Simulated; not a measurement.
Runs of the program on AgO. The structure is cubic, space group F-43m (No. 216). Conventional cell: a = 4.816 Å, b = 4.816 Å, c = 4.816 Å, α = 90.00°, β = 90.00°, γ = 90.00°. Around Ag (site symmetry -43m) lie 4 O at 2.09 Å. O (site symmetry -43m) has 4 Ag at 2.09 Å as nearest neighbours.

```tsv
task	level	potentials or basis	spin	cell	k mesh	cutoff (eV)	smearing	broadening	mesh quality	gap on the mesh (eV)	pressure (GPa)
electron localisation function	HF	built-in PAW earlier set	off	as given	6 × 6 × 6	900	fermi-dirac 0.05 eV	-	coarse	none	18.5
density of states	exchange-only PBE	JTH PAW	off	as given	10 × 10 × 10	1380	methfessel-paxton 0.1 eV	-	not flagged	none	35.2
density of states	revPBE	built-in PAW	SOC, no magnetisation	as given	10 × 10 × 10	420	methfessel-paxton 0.1 eV	-	not flagged	none	(a)
optical spectrum	rPW86-PBE+D3(BJ)	PseudoDojo standard (PBE files)	off	volume scaled by 0.92	10 × 10 × 10	1143	methfessel-paxton 0.1 eV	0.2 eV	not flagged	none	-
```

Task: Fill in the values left out.

Result: (a) 21.2.

Caveats: some runs use coarse meshes; an odd number of electrons without spin polarisation forces a metal (some runs); a magnetic or distorted state may lie lower (some runs); so large a pressure means that the cell lies far from this level's equilibrium, or that cutoff or potentials fall short (some runs); the PAW data sets come from PBE, with cores solved anew for the run's functional, which leaves a small shift of forces and pressure (some runs); the thresholds are loose for stress (some runs); the pressure on the cell as given is tens of GPa (some runs); the potentials were made for another functional, which shifts forces and pressure (some runs).

A k mesh can miss the band edges, and rows without SOC leave out spin-orbit coupling on Ag.

A gap of «none» marks a metal or a gap under the smearing width.

The runs don't all hold the same shells in valence.

Runs at the PBE level aren't shown here.

Run times: 4 timed runs behind this (inputs of 2 atoms) took 16 s to 2.5 min of wall time each, on one thread of Arm Neoverse V2. Launch command: `dft run input.yaml --threads 1 --pin off --max-ram 2560MiB --backend cpu --events-out ev --progress --plain --runs-dir out`. The hosts were shared, so the times are rough. The program was a development build.
